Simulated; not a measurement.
**CoSn (P6/mmm)**

Computed with DFT PBE, scalar-relativistic, plane waves, PAW.

Cutoff 420 eV; k points 12×12×8 on the computed 6-atom cell (Γ-centred); Gaussian smearing, width 0.10 eV; no spin polarisation.

The structure is relaxed at this level of theory with its symmetry kept. Whether it is the stable form of this composition wasn't checked.

```xyz
6
Lattice="5.2966 0.0000 0.0000 -2.6483 4.5870 0.0000 0.0000 0.0000 4.2303" Properties=species:S:1:pos:R:3 pbc="T T T"
Co   -1.3241    2.2935    0.0000
Co    1.3241    2.2935    0.0000
Co    2.6483    0.0000    0.0000
Sn    2.6483    1.5290    2.1151
Sn    0.0000    3.0580    2.1151
Sn    0.0000    0.0000    0.0000
```

| Item | Value |
| --- | --- |
| Space group | P6/mmm (No. 191) |
| Volume per atom | 17.13 Å³ |
| Formation energy from the elements' standard states (uncorrected) | -0.087 eV/atom |
| Kohn–Sham band gap | none (metal) |
| Density of states at the Fermi level | 3.15 states/eV per cell |
| Löwdin character within 0.5 eV of the Fermi level | Co 3d 84 %, Sn 5p 12 % |
| Bader charges (e) | Co (3 in the cell) -0.32, Sn (2 in the cell) 0.28, Sn (1 in the cell) 0.39 |

A ferromagnetic start lost its moments in a first run, so spin was left out; other magnetic orders weren't tried.

Cost: 3 timed runs behind this (inputs of 2 to 6 atoms) needed 6.6 s to 2 min of wall time each, on one thread of AMD EPYC 7R32 (Zen 2), where recorded. Of these: PBE single point, 2 min. Launch command of the longest: `dft run input.yaml --threads 1 --pin off --max-ram 2560MiB --backend cpu --events-out ev --progress --plain --runs-dir out`. Some hosts were shared, and the program was a development build.
